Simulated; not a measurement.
A plane-wave DFT run (scalar-relativistic PAW potentials unless the input names others): input and command.

```yaml
crystal:
  lattice:
    - [-2.5133692696, 2.5133692696, 3.6893906705]
    - [2.5133692696, -2.5133692696, 3.6893906705]
    - [2.5133692696, 2.5133692696, -3.6893906705]
  atoms:
    - { symbol: Si, position: [-0.0276192833, -0.0276192833, -0.0281338198] }
    - { symbol: Si, position: [0.75, 0.25, 0.5] }
    - { symbol: O, position: [0.9670112602, 0.625, 0.8420112602] }
    - { symbol: O, position: [0.375, 0.2170112602, 0.3420112602] }
    - { symbol: O, position: [0.7829887398, 0.125, 0.1579887398] }
    - { symbol: O, position: [0.875, 0.0329887398, 0.6579887398] }
basis:
  ecutwfc: 420
  xc_grid: 3
kpoints:
  mp_grid: { grid: [6, 6, 6] }
hamiltonian:
  xc: pbe
scf:
  occupations: { method: gaussian, width: 0.05 }
  mixing: { preconditioner: none }
output:
  forces: true
  eigenvalues: true
  stress: true
```

```bash
dft run input.yaml --threads 2 --pin off --max-ram 5120MiB --backend cpu --events-out ev --progress --plain --runs-dir out
```

Abridged log:
```
Basis set: ecut = 420 eV, 1849 PW (Γ), exchange–correlation on 108×108×108 points (27 copies of the dense FFT grid, shifted against one another)
Bands: 22, of which v1, the nominal top of the filled ones, is band 16 counted from 1 (15 counted from 0)
Symmetry: 1 space group operations
k-points: 112 of 216 (time reversal used)
SCF iter   1: F=—  HF=-3547.827568 eV  |F-HF|=—  |Δ(HF+E_count)|=         —  Δρ=1.12e-3  dr2=3.34e-4  ethr=1.77e-3  ⟨swp⟩=6.9  Hψ=14961  notcnv=0  defer=8
SCF iter   2: F=—  HF=-3547.830216 eV  |F-HF|=—  |Δ(HF+E_count)|=   2.65e-3  Δρ=5.88e-4  dr2=1.10e-4  ethr=1.05e-6  ⟨swp⟩=2.8  Hψ=5818  notcnv=0  defer=30
SCF iter   3: F=—  HF=-3547.830637 eV  |F-HF|=—  |Δ(HF+E_count)|=   4.20e-4  Δρ=2.91e-4  dr2=5.04e-5  ethr=3.45e-7  ⟨swp⟩=2.0  Hψ=3755  notcnv=0
automatic band count: iteration 3 solves 21 bands in place of 22: the levels show a gap, and the empty bands left out lie too high to hold charge; the band table lists the bands solved (type scf.n_extra_bands for more)
SCF iter   4: F=—  HF=-3547.830689 eV  |F-HF|=—  |Δ(HF+E_count)|=   5.30e-5  Δρ=8.81e-5  dr2=5.00e-6  ethr=1.58e-7  ⟨swp⟩=2.0  Hψ=3751  notcnv=0
SCF iter   5: F=—  HF=-3547.830689 eV  |F-HF|=—  |Δ(HF+E_count)|=   1.38e-7  Δρ=2.73e-5  dr2=3.30e-7  ethr=1.56e-8  ⟨swp⟩=2.0  Hψ=3457  notcnv=0
SCF iter   6: F=-3547.830690 eV  HF=-3547.830690 eV  |F-HF|=5.24e-8  |Δ(HF+E_count)|=   2.66e-7  Δρ=1.13e-5  dr2=7.94e-8  ethr=3.13e-10  ⟨swp⟩=8.3  Hψ=12089  notcnv=0
SCF 1 converged in 6 iterations: F = -3547.830690 eV  dr2 = 7.94e-8
SCF converged after 6 iterations
Free energy (F): -3547.830690 eV
Harris-Foulkes:  -3547.830690 eV  (|F-HF|=5.24e-8)
Internal energy: -3547.830690 eV  (E = F + TS)
E sigma→0 (E₀):  -3547.830690 eV
Fermi energy:    3.497848 eV
--- Forces (eV/Å), atoms counted from 1 ---
  atom   1  Si     3.34389300     1.46613030     3.80340274
  atom   2  Si    -0.43561937    -0.83685690    -1.08500091
  atom   3  O     -2.14806035     0.79093314    -1.52285417
  atom   4  O     -0.57816185    -1.13916032    -0.92265486
  atom   5  O      0.07219914    -0.11634940    -0.23530197
  atom   6  O     -0.25430481    -0.16467343    -0.03760641
--- Stress (GPa, compression-positive) ---
        5.710631      -3.194094       2.333639
       -3.194103      -2.758721      -4.677098
        2.333636      -4.677094       0.720566
  P = ⅓ Tr σ = 1.2242 GPa (12.242 kbar)
```

Apart from outputs and empty bands, the input differs from a reference run on usual settings in basis.xc_grid: not typed → 3; scf.mixing.preconditioner: not typed → "none". The reference, at the same geometry (not necessarily relaxed), gave pressure 1.22 GPa, largest force 5.272 eV/Å, gap on the mesh 5.38 eV. This run converged in 6 SCF iterations (reference: 6) with an energy at zero smearing 0.01 meV/atom below the reference's, pressure 1.22 GPa, largest force 5.272 eV/Å, gap on the mesh 5.38 eV.

It took 9.2 s on 2 threads of Arm Neoverse V2 (shared host), peak memory 0.46 GiB.